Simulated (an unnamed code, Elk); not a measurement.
**AgI: Fourier components of the all-electron density**

```
Ag I
1.0
     0.00000    3.23650    3.23650
     3.23650    0.00000    3.23650
     3.23650    3.23650    0.00000
Ag I
1 1
Cartesian
  0.0000 0.0000 0.0000
  4.8548 4.8548 4.8548
```

Atoms are numbered in the order listed.

The cell is COD entry 9008829, as deposited and not checked against the literature; nothing was relaxed. It differs from other determinations.

No spin–orbit coupling, which matters for the heavy atoms here.

The calculation used DFT, PBE, all-electron APW+lo, Dirac cores, scalar-relativistic bands in Elk 11.2.3 with local patches.

Sampling and basis: a Γ-centred 7×7×7 k mesh, Fermi–Dirac smearing of 0.0136 eV, R·Kmax = 8 on the mean sphere radius, lmax = 10, no spin polarisation; the unnamed code's LAPW agrees with Elk's plain run of this crystal within 0.15 eV in the gap (where the two part, Elk's levels and gaps are left out).

|F| is in electrons for the cell listed above (2 atoms), for atoms at rest (no thermal factor, no anomalous dispersion); h k l refer to that cell's reciprocal vectors, one member of each set of equal d and |F|.

| h k l | count | d (Å) | sin θ/λ (1/Å) | F modulus (e) |
| --- | --- | --- | --- | --- |
| 1 1 1 | 8 | 3.7372 | 0.134 | 62.99 |
| 0 1 1 | 6 | 3.2365 | 0.154 | 4.66 |
| 1 2 1 | 12 | 2.2886 | 0.218 | 78.09 |
| 0 1 2 | 24 | 1.9517 | 0.256 | ? |
| 2 0 0 | 8 | 1.8686 | 0.268 | ? |
| 2 2 0 | 6 | 1.6183 | 0.309 | 68.10 |
| 3 1 1 | 24 | 1.4850 | 0.337 | 46.39 |
| 1 -1 -2 | 24 | 1.4474 | 0.345 | 4.34 |
| 2 3 3 | 24 | 1.3213 | 0.378 | 61.66 |
| 3 1 3 | 24 | 1.2457 | 0.401 | 42.33 |
| 0 0 3 | 8 | 1.2457 | 0.401 | 42.35 |
| 0 2 -2 | 12 | 1.1443 | 0.437 | 56.88 |
| 4 1 2 | 48 | 1.0941 | 0.457 | 39.27 |
| 1 -3 0 | 24 | 1.0788 | 0.463 | 4.12 |
| 3 3 0 | 6 | 1.0788 | 0.463 | 4.11 |
| 4 1 3 | 24 | 1.0235 | 0.489 | ? |
| 4 1 0 | 24 | 0.9871 | 0.507 | 36.84 |
| 4 2 0 | 24 | 0.9758 | 0.512 | 3.84 |
| 4 0 0 | 8 | 0.9343 | 0.535 | 50.15 |
| 0 3 4 | 24 | 0.9064 | 0.552 | 34.85 |

Task: Fill in the row 0 1 2.

Result: |F| = 52.17 e.

Task: Fill in the row 2 0 0.

Result: |F| = 4.24 e.

Task: Fill in the row 4 1 3.

Result: |F| = 53.15 e.

Task: What is F(000)?

Result: The number of electrons in the cell, 100.

Wall times with 2 atoms in the input: unnamed code, 31 s on one thread of Intel Xeon Platinum 8259CL (Skylake/Cascade Lake). Some hosts were shared with other jobs. The unnamed code was a development build.
